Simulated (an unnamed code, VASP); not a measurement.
**As, level by level in two programs**

```xyz
2
Lattice="1.8682 1.0786 3.4905 -1.8682 1.0786 3.4905 0.0000 -2.1572 3.4905" Properties=species:S:1:pos:R:3 pbc="T T T"
As    0.0000    0.0000    2.3665
As    0.0000    0.0000    8.1049
```

Single points on this cell with VASP 6.6.1 and the unnamed code. Each row is one pair of runs. Alike in all rows: spin: off; k mesh: 9 × 9 × 9; smearing: fermi-dirac, width 0.05 eV.

| level | VASP's potentials, cutoff | unnamed code's potentials, cutoff | gap on the k mesh at the Fermi level (eV), VASP | gap on the k mesh at the Fermi level (eV), the unnamed code | pressure (GPa), VASP | pressure (GPa), the unnamed code | largest component of the traceless stress (GPa), VASP | largest component of the traceless stress (GPa), the unnamed code |
| --- | --- | --- | --- | --- | --- | --- | --- | --- |
| LDA | VASP PAW LDA potentials, release 64 (As), 520 eV | unnamed-code PAW, 420 eV | none | none | 0.7 | 0.2 | 0.86 | 0.70 |
| PBE | VASP PAW PBE potentials, release 64 (As), 520 eV | unnamed-code PAW, 420 eV | none | none | 5.8 | 5.5 | 0.94 | 0.82 |
| r2SCAN | VASP PAW PBE potentials, release 64 (As), 520 eV | unnamed-code PAW, 500 eV | none | none | 3.7 | 3.6 | 0.09 | 0.04 |

Pressure (GPa): the two programs differ by at most 0.48; largest component of the traceless stress (GPa): the two programs differ by at most 0.161.

A gap of «none» marks a metal or a gap that the smearing closes.

Caveats: the PAW data sets were made with another functional, which shifts forces and pressure a little (VASP); the PAW data sets come from PBE, with cores solved anew for the run's functional, which leaves a small shift of forces and pressure (unnamed code).

Wall times: PBE single point in the unnamed code, 2 s on 2 threads; LDA single point in the unnamed code, 2.1 s on 2 threads; r2SCAN single point in the unnamed code, 4 s on 2 threads. They ran on various AMD EPYC, Arm Neoverse and Intel Xeon processors. The hosts were shared, and the unnamed code was a development build.
